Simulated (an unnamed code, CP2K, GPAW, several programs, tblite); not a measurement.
# OsSb₂ (Pnnm): methods side by side

OsSb₂ (Pnnm) from a database structure, relaxed with r2SCAN in the unnamed code, was computed with several methods. It is orthorhombic, Pnnm (No. 58); conventional cell a = 5.967 Å, b = 6.723 Å, c = 3.242 Å, 21.68 Å³ an atom. Sb has 3 Os at 2.65–2.67 Å and 3 Sb at 2.88–3.24 Å; Os has 6 Sb at 2.65–2.67 Å. The values are computed, spin-unpolarised, and not measurements.

Space group Pnnm (No. 58). a = 5.967 Å, b = 6.723 Å, c = 3.242 Å, α = 90.00°, β = 90.00°, γ = 90.00°
```json
{"atom": "Sb", "site": "4g", "symmetry": "..m", "x": "0.3181", "y": "0.8589", "z": "0.5000"}
{"atom": "Os", "site": "2a", "symmetry": "..2/m", "x": "0.5000", "y": "0.5000", "z": "0.5000"}
```

Gaps and times are for a single point on this cell; volume and bulk modulus come from each method's own relaxation or energy curve at fixed shape, which is too stiff where a cell has free coordinates or axes. Times are rough, from shared hosts (Arm Neoverse V1), and each method has its own mesh and cell size. A double dagger marks a value from a curve with shape and coordinates held. GFN1-xTB (tblite) treats a cluster of cells at its zone centre, which samples few k points: where these miss a band edge, the gap comes out too large for that reason alone. Gaps from k meshes are read at a limited set of points (mesh, symmetry points, PBE's band edges), so each method's own least gap may be somewhat smaller. xTB and the PM methods were fitted mostly to molecules, and can miss a solid's gap by electronvolts. Minimal bases can be far off for gaps. GLLB-SC's gap includes the derivative discontinuity. d marks a direct gap, i an indirect one (no mark: not told apart), a dash a value that wasn't computed or didn't pass its checks.

```
                          method              kind  gap (eV)  own volume (Å³/atom)  bulk modulus (GPa)  atoms computed  processor time
light PBE (260 eV, its own mesh)  light plane-wave    0.29 i                     –                   –               6           3.8 s
               GFN1-xTB (tblite)     tight binding      0.42                20.18‡                178‡              72
                  PBE/SZV (CP2K)       small basis    0.34 i                22.62‡                129‡               6
                             PBE         semilocal    0.33 i                 22.06                134‡               6            21 s
                 PBE/DZVP (CP2K)       small basis    0.38 i                22.43‡                131‡               6
                          r2SCAN         semilocal    0.50 i                 21.68                146‡               6            49 s
                  GLLB-SC (GPAW)   model potential      0.44                     –                   –               6
```

Against r2SCAN (0.50 eV) the nearest gap at the points sampled is that of GLLB-SC (GPAW) (-0.06 eV) and the farthest that of light PBE (260 eV, its own mesh) (-0.22 eV). r2SCAN is only a yardstick of convenience: semilocal gaps usually lie below measured ones, which GLLB-SC and hybrids aim to mend.

Volumes against r2SCAN's: PBE +1.8 %.

Runs without a result: GFN2-xTB (tblite) (single point), PM7 (MOPAC) (single point).

Spin-orbit coupling is left out, which matters wherever the heavy atoms make up the band edges.
